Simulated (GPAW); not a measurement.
Wanted: an ASE script for a GPAW 26.7.0 run.

| Item | Value |
| --- | --- |
| Task | equation of state |
| Functional | OLYP |
| Potentials or basis | PAW data sets generated in the run's folder for this functional |
| Cutoff | 600 eV |
| Basis | pw |
| k mesh | 11 × 11 × 11 |
| Occupations | fermi-dirac, width 0.05 eV |
| Spin | no spin polarisation |
| Eigensolver | davidson |
| Maxiter | 150 |
| Eos scales | [0.94, 0.96, 0.98, 1.0, 1.02, 1.04, 1.06] |

The structure of Au lies in Au.cif:

```cif
data_Au
_cell_length_a 4.07000000
_cell_length_b 4.07000000
_cell_length_c 4.07000000
_cell_angle_alpha 90.00000000
_cell_angle_beta 90.00000000
_cell_angle_gamma 90.00000000
_space_group_name_H-M_alt 'Fm-3m'
_space_group_name_Hall '-F 4 2 3'
_space_group_IT_number 225
loop_
_space_group_symop_operation_xyz
'x,y,z'
'-x,-y,-z'
'-y,x,z'
'y,-x,-z'
'-x,-y,z'
'x,y,-z'
'y,-x,z'
'-y,x,-z'
'x,-y,-z'
'-x,y,z'
'-y,-x,-z'
'y,x,z'
'-x,y,-z'
'x,-y,z'
'y,x,-z'
'-y,-x,z'
'z,x,y'
'-z,-x,-y'
'z,-y,x'
'-z,y,-x'
'z,-x,-y'
'-z,x,y'
'z,y,-x'
'-z,-y,x'
'-z,x,-y'
'z,-x,y'
'-z,-y,-x'
'z,y,x'
'-z,-x,y'
'z,x,-y'
'-z,y,x'
'z,-y,-x'
'y,z,x'
'-y,-z,-x'
'x,z,-y'
'-x,-z,y'
'-y,z,-x'
'y,-z,x'
'-x,z,y'
'x,-z,-y'
'-y,-z,x'
'y,z,-x'
'-x,-z,-y'
'x,z,y'
'y,-z,-x'
'-y,z,x'
'x,-z,y'
'-x,z,-y'
'x,y+1/2,z+1/2'
'-x,-y+1/2,-z+1/2'
'-y,x+1/2,z+1/2'
'y,-x+1/2,-z+1/2'
'-x,-y+1/2,z+1/2'
'x,y+1/2,-z+1/2'
'y,-x+1/2,z+1/2'
'-y,x+1/2,-z+1/2'
'x,-y+1/2,-z+1/2'
'-x,y+1/2,z+1/2'
'-y,-x+1/2,-z+1/2'
'y,x+1/2,z+1/2'
'-x,y+1/2,-z+1/2'
'x,-y+1/2,z+1/2'
'y,x+1/2,-z+1/2'
'-y,-x+1/2,z+1/2'
'z,x+1/2,y+1/2'
'-z,-x+1/2,-y+1/2'
'z,-y+1/2,x+1/2'
'-z,y+1/2,-x+1/2'
'z,-x+1/2,-y+1/2'
'-z,x+1/2,y+1/2'
'z,y+1/2,-x+1/2'
'-z,-y+1/2,x+1/2'
'-z,x+1/2,-y+1/2'
'z,-x+1/2,y+1/2'
'-z,-y+1/2,-x+1/2'
'z,y+1/2,x+1/2'
'-z,-x+1/2,y+1/2'
'z,x+1/2,-y+1/2'
'-z,y+1/2,x+1/2'
'z,-y+1/2,-x+1/2'
'y,z+1/2,x+1/2'
'-y,-z+1/2,-x+1/2'
'x,z+1/2,-y+1/2'
'-x,-z+1/2,y+1/2'
'-y,z+1/2,-x+1/2'
'y,-z+1/2,x+1/2'
'-x,z+1/2,y+1/2'
'x,-z+1/2,-y+1/2'
'-y,-z+1/2,x+1/2'
'y,z+1/2,-x+1/2'
'-x,-z+1/2,-y+1/2'
'x,z+1/2,y+1/2'
'y,-z+1/2,-x+1/2'
'-y,z+1/2,x+1/2'
'x,-z+1/2,y+1/2'
'-x,z+1/2,-y+1/2'
'x+1/2,y,z+1/2'
'-x+1/2,-y,-z+1/2'
'-y+1/2,x,z+1/2'
'y+1/2,-x,-z+1/2'
'-x+1/2,-y,z+1/2'
'x+1/2,y,-z+1/2'
'y+1/2,-x,z+1/2'
'-y+1/2,x,-z+1/2'
'x+1/2,-y,-z+1/2'
'-x+1/2,y,z+1/2'
'-y+1/2,-x,-z+1/2'
'y+1/2,x,z+1/2'
'-x+1/2,y,-z+1/2'
'x+1/2,-y,z+1/2'
'y+1/2,x,-z+1/2'
'-y+1/2,-x,z+1/2'
'z+1/2,x,y+1/2'
'-z+1/2,-x,-y+1/2'
'z+1/2,-y,x+1/2'
'-z+1/2,y,-x+1/2'
'z+1/2,-x,-y+1/2'
'-z+1/2,x,y+1/2'
'z+1/2,y,-x+1/2'
'-z+1/2,-y,x+1/2'
'-z+1/2,x,-y+1/2'
'z+1/2,-x,y+1/2'
'-z+1/2,-y,-x+1/2'
'z+1/2,y,x+1/2'
'-z+1/2,-x,y+1/2'
'z+1/2,x,-y+1/2'
'-z+1/2,y,x+1/2'
'z+1/2,-y,-x+1/2'
'y+1/2,z,x+1/2'
'-y+1/2,-z,-x+1/2'
'x+1/2,z,-y+1/2'
'-x+1/2,-z,y+1/2'
'-y+1/2,z,-x+1/2'
'y+1/2,-z,x+1/2'
'-x+1/2,z,y+1/2'
'x+1/2,-z,-y+1/2'
'-y+1/2,-z,x+1/2'
'y+1/2,z,-x+1/2'
'-x+1/2,-z,-y+1/2'
'x+1/2,z,y+1/2'
'y+1/2,-z,-x+1/2'
'-y+1/2,z,x+1/2'
'x+1/2,-z,y+1/2'
'-x+1/2,z,-y+1/2'
'x+1/2,y+1/2,z'
'-x+1/2,-y+1/2,-z'
'-y+1/2,x+1/2,z'
'y+1/2,-x+1/2,-z'
'-x+1/2,-y+1/2,z'
'x+1/2,y+1/2,-z'
'y+1/2,-x+1/2,z'
'-y+1/2,x+1/2,-z'
'x+1/2,-y+1/2,-z'
'-x+1/2,y+1/2,z'
'-y+1/2,-x+1/2,-z'
'y+1/2,x+1/2,z'
'-x+1/2,y+1/2,-z'
'x+1/2,-y+1/2,z'
'y+1/2,x+1/2,-z'
'-y+1/2,-x+1/2,z'
'z+1/2,x+1/2,y'
'-z+1/2,-x+1/2,-y'
'z+1/2,-y+1/2,x'
'-z+1/2,y+1/2,-x'
'z+1/2,-x+1/2,-y'
'-z+1/2,x+1/2,y'
'z+1/2,y+1/2,-x'
'-z+1/2,-y+1/2,x'
'-z+1/2,x+1/2,-y'
'z+1/2,-x+1/2,y'
'-z+1/2,-y+1/2,-x'
'z+1/2,y+1/2,x'
'-z+1/2,-x+1/2,y'
'z+1/2,x+1/2,-y'
'-z+1/2,y+1/2,x'
'z+1/2,-y+1/2,-x'
'y+1/2,z+1/2,x'
'-y+1/2,-z+1/2,-x'
'x+1/2,z+1/2,-y'
'-x+1/2,-z+1/2,y'
'-y+1/2,z+1/2,-x'
'y+1/2,-z+1/2,x'
'-x+1/2,z+1/2,y'
'x+1/2,-z+1/2,-y'
'-y+1/2,-z+1/2,x'
'y+1/2,z+1/2,-x'
'-x+1/2,-z+1/2,-y'
'x+1/2,z+1/2,y'
'y+1/2,-z+1/2,-x'
'-y+1/2,z+1/2,x'
'x+1/2,-z+1/2,y'
'-x+1/2,z+1/2,-y'
loop_
_atom_site_label
_atom_site_type_symbol
_atom_site_symmetry_multiplicity
_atom_site_Wyckoff_symbol
_atom_site_fract_x
_atom_site_fract_y
_atom_site_fract_z
_atom_site_occupancy
Au1 Au 4 a 0.0000000000 0.0000000000 0.0000000000 1
```

These files were run (other wordings do the same):

run.py

```python
import spglib
from ase import Atoms
from ase.eos import EquationOfState
from ase.io import Trajectory, read
from ase.units import GPa
from gpaw import GPAW, PW, setup_paths

setup_paths.insert(0, '.')

atoms = read('Au.cif')
cell, positions, numbers = spglib.find_primitive(
    (atoms.cell[:], atoms.get_scaled_positions(), atoms.numbers), symprec=1e-4)
atoms = Atoms(numbers, cell=cell, scaled_positions=positions, pbc=True)

traj = Trajectory('eos.traj', 'w')
volumes, energies = [], []
for x in [0.94, 0.96, 0.98, 1.0, 1.02, 1.04, 1.06]:
    a = atoms.copy()
    a.set_cell(atoms.cell * x**(1 / 3), scale_atoms=True)
    calc = GPAW(mode=PW(600),
                xc='GGA_X_OPTX+GGA_C_LYP',
                kpts={'size': (11, 11, 11), 'gamma': True},
                occupations={'name': 'fermi-dirac', 'width': 0.05},
                nbands=14,
                convergence={'density': 1e-05, 'energy': 1e-05},
                eigensolver='davidson',
                maxiter=150,
                txt=f'eos-{x:.2f}.txt')
    a.calc = calc
    energies.append(a.get_potential_energy(force_consistent=True))
    volumes.append(a.get_volume())
    p = -a.get_stress()[:3].mean() / GPa
    calc.write(f'eos-{x:.2f}.gpw')
    traj.write(a)
    print(f'{x:.2f} {volumes[-1]:10.4f} A^3 {energies[-1]:14.6f} eV {p:9.3f} GPa', flush=True)

v0, e0, B = EquationOfState(volumes, energies, eos='birchmurnaghan').fit()
print(f'V0 = {v0:.4f} A^3, E0 = {e0:.6f} eV, B0 = {B / GPa:.2f} GPa')
```

Potentials or basis: PAW data sets generated in the run's folder for this functional, pw.

The run is started by

```console
$ gpaw-setup -f GGA_X_OPTX+GGA_C_LYP Au
$ OMP_NUM_THREADS=1 python run.py
```

Results of the run:

```
Equilibrium volume : 18.15 Å³/atom (rough: see the caveat)
Bulk modulus       : 123 GPa (rough)
```

Caveat: with this Au data set, volumes or pressures lay over 1.5 % or 2 GPa off other programs in two to four cells of ten; the minimum lies near or beyond the end of the volumes run.

It took 70 s on 1 thread of Arm Neoverse V1, on a shared host, peak memory 0.18 GiB.
